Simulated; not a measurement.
Relax this structure to zero stress and force, keeping its symmetry:

```cif
data_structure
_symmetry_space_group_name_H-M 'Pm-3m'
_symmetry_Int_Tables_number 221
_cell_length_a 3.9110
_cell_length_b 3.9110
_cell_length_c 3.9110
_cell_angle_alpha 90.000
_cell_angle_beta 90.000
_cell_angle_gamma 90.000
_cell_volume 59.82
loop_
_atom_site_label
_atom_site_type_symbol
_atom_site_symmetry_multiplicity
_atom_site_Wyckoff_symbol
_atom_site_fract_x
_atom_site_fract_y
_atom_site_fract_z
_atom_site_occupancy
Hf1 Hf 1 a 0.00000 0.00000 0.00000 1
Rh1 Rh 3 c 0.00000 0.50000 0.50000 1
```

Level of theory: DFT PBEsol, scalar-relativistic, plane waves, PAW.

Settings: cutoff 420 eV, Γ-centred mesh 12×12×12 on the computed 4-atom cell, Gaussian smearing of 0.10 eV; no spin polarisation.

**Question.** What does it relax to?

**Answer.** The volume drops by 0.19 Å³/atom to 14.77 Å³/atom, and the energy falls by 1.8 meV/atom. Final structure:
Space group Pm-3m (No. 221). a = 3.895 Å, b = 3.895 Å, c = 3.895 Å, α = 90.00°, β = 90.00°, γ = 90.00°
| atom | site | symmetry | x | y | z |
| --- | --- | --- | --- | --- | --- |
| Hf | 1a | m-3m | 0.0000 | 0.0000 | 0.0000 |
| Rh | 3c | 4/mm.m | 0.0000 | 0.5000 | 0.5000 |

Course of the relaxation (steps run on the plane waves of an earlier cell, and the basis is chosen afresh near the end, so energy and pressure can step there; trial steps that raised the energy were taken back; energies are free energies):

| step | E − E_final (meV/atom) | P (GPa) | V (Å³/atom) |
| --- | --- | --- | --- |
| 1 | 1.8 | -3.00 | 14.96 |
| 2 | 3.6 | 4.70 | 14.50 |
| 3 | -0.1 | -0.10 | 14.78 |
| 4 | -0.1 | 0.00 | 14.77 |
| 5 | 0.0 | 0.00 | 14.77 |

Spin–orbit coupling is left out, which can shift energies with elements as heavy as these.

Time and hardware: a run of the PBEsol cell relaxation behind this (4 atoms in its input) took 58 s (wall time) on one thread of Arm Neoverse V2, with a peak memory of 0.46 GiB. Launch command: `dft run input.yaml --threads 1 --pin off --max-ram 2560MiB --backend cpu --events-out ev --progress --plain --runs-dir out`. The host was shared, so the time is rough. The program was a development build.
